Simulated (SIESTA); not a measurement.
# Zn2SeS under changes of volume

One of the cells (21.520 Å³/atom); the others are scaled copies at fixed shape and fractional positions:

```
CELL_PARAMETERS angstrom
3.93518 0.00000 0.00000
0.00000 3.93518 0.00000
0.00000 0.00000 5.55869
ATOMIC_POSITIONS crystal
Se 0.00000 0.00000 0.50000
Zn 0.00000 0.50000 0.23694
Zn 0.50000 0.00000 0.76306
S 0.50000 0.50000 0.00000
```

The cell comes from a database or a generator and needn't be the stable form of this composition.

| Quantity | Value |
| --- | --- |
| Program | SIESTA 5.4.2 |
| Functional | PBEsol |
| Potentials or basis | PseudoDojo 0.4 standard (PBEsol files) |
| Basis | DZP (energy shift 0.003 Ry; two zetas on semicore shells) |
| Grid cutoff | 800 Ry |
| Energy shift | 0.003 Ry |
| k mesh | 7 × 7 × 5 |
| Occupations | fermi-dirac, width 0.05 eV |
| Spin | no spin polarisation |

| volume (Å³/atom) | energy over the lowest point (meV/atom) | pressure (GPa) | gap on the mesh (eV) | largest force (eV/Å) |
| --- | --- | --- | --- | --- |
| 19.832 | ? | ? | ? | ? |
| 20.254 | 4.85 | 2.7 | 2.06 | 0.133 |
| 20.676 | 0.00 | 1.0 | 1.95 | 0.143 |
| 21.520 | 2.53 | -1.9 | 1.74 | 0.081 |
| 21.942 | 9.22 | -3.1 | 1.64 | 0.069 |
| 22.364 | 18.87 | -4.2 | 1.54 | 0.065 |

Task: What does the run at 19.832 Å³/atom give?

Result: Energy over the lowest point 14.42 meV/atom; pressure 4.6 GPa; gap on the mesh 2.17 eV; largest force 0.171 eV/Å.

Worked out: A Birch-Murnaghan fit of order 3 (a polynomial in V^(-2/3)) to the other rows has its minimum at 20.95 Å³/atom with B0 = V·E''(V) = 75 GPa and B' = 4.4 at fixed shape and positions, which overstates the stiffness. It gives 14.47 meV/atom at 19.832 Å³/atom, against the run's 14.42, and -dE/dV = 4.6 GPa, against 4.6. A straight line through the other rows of the gap, of slope -5.24 eV per unit of ln V (its deformation potential), extrapolates to 2.17 eV, against the run's 2.17.

Energies are extrapolated to zero smearing.

Caveats: short orbitals over semicore shells can move pressures by several GPa; the valence orbitals were made in a potential fitted to the semicore shell under them, which widens gaps by tenths of an eV or more; an odd mesh through Γ misses points on the zone boundary, where band edges often lie; the basis of atomic orbitals isn't converged, which shifts pressures, moduli and gaps. Spin-orbit coupling on Se is left out.

Cost: 6 timed runs behind this (PBEsol single point; inputs of 4 atoms) needed 42 to 46 s of wall time each (median 45 s), on one thread of Intel Xeon 6975P-C (Granite Rapids). Launch command of the longest: `siesta Zn2SeS.fdf > Zn2SeS.out 2>&1`. The hosts were shared, so the times are rough.
